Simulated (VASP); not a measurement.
Set up this calculation in VASP 6.6.1, as the native input.

```
Task                   : single point
Functional             : PBEsol
Potentials or basis    : VASP PAW PBE potentials, release 64 (Ta_pv, P)
Cutoff                 : 520 eV
k mesh                 : 14 × 14 × 14
Occupations            : gaussian, width 0.1 eV
Spin                   : no spin polarisation
Further INCAR settings : ALGO = Fast; EDIFF = 1e-07; NBANDS = 24
```

The structure of TaP lies in POSCAR:

```
TaP
1.0
   -1.6624996000      1.6624996000      5.7006965200
    1.6624996000     -1.6624996000      5.7006965200
    1.6624996000      1.6624996000     -5.7006965200
Ta P
2 2
Direct
    0.7495844200      0.2495844200      0.5000000000
    0.9995844200      0.9995844200      0.0000000000
    0.1664175700      0.6664175700      0.5000000000
    0.4164175700      0.4164175700      0.0000000000
```

The cell is a database's computed one.

These files were run (other wordings do the same):

INCAR

```
PREC     = Accurate       # precision mode
ENCUT    = 520            # plane-wave cutoff, eV
EDIFF    = 1E-7           # SCF threshold, eV
ISMEAR   = 0              # smearing method
SIGMA    = 0.1            # smearing width, eV
LREAL    = False          # projectors in reciprocal space
LASPH    = True           # aspherical terms in the spheres
NELM     = 100            # most SCF steps
ALGO     = Fast           # electronic algorithm
ISIF     = 2              # what is computed and relaxed
LWAVE    = False          # write WAVECAR
LCHARG   = False          # write CHGCAR
GGA      = PS             # functional
NBANDS   = 24             # bands
```

KPOINTS

```
Automatic mesh
0
Gamma
  14 14 14
```

Potentials or basis: VASP PAW PBE potentials, release 64 (Ta_pv, P).

Run with:

```bash
$ cat potpaw_PBE.64/Ta_pv/POTCAR potpaw_PBE.64/P/POTCAR > POTCAR
$ mpirun -np 1 vasp_std > vasp.out
```

Results of the run:

```yaml
Pressure: -3.9 GPa
Largest_force: 0.012 eV/Å
Band_gap_on_the_k_mesh: none (metal or under the smearing width)
```

Caveat: the PAW data sets were made with another functional, which shifts forces and pressure a little.

Run time: 13 min on 1 thread of Intel(R) Xeon(R) 6975P-C (Granite Rapids), on a shared host, peak memory 0.55 GiB.
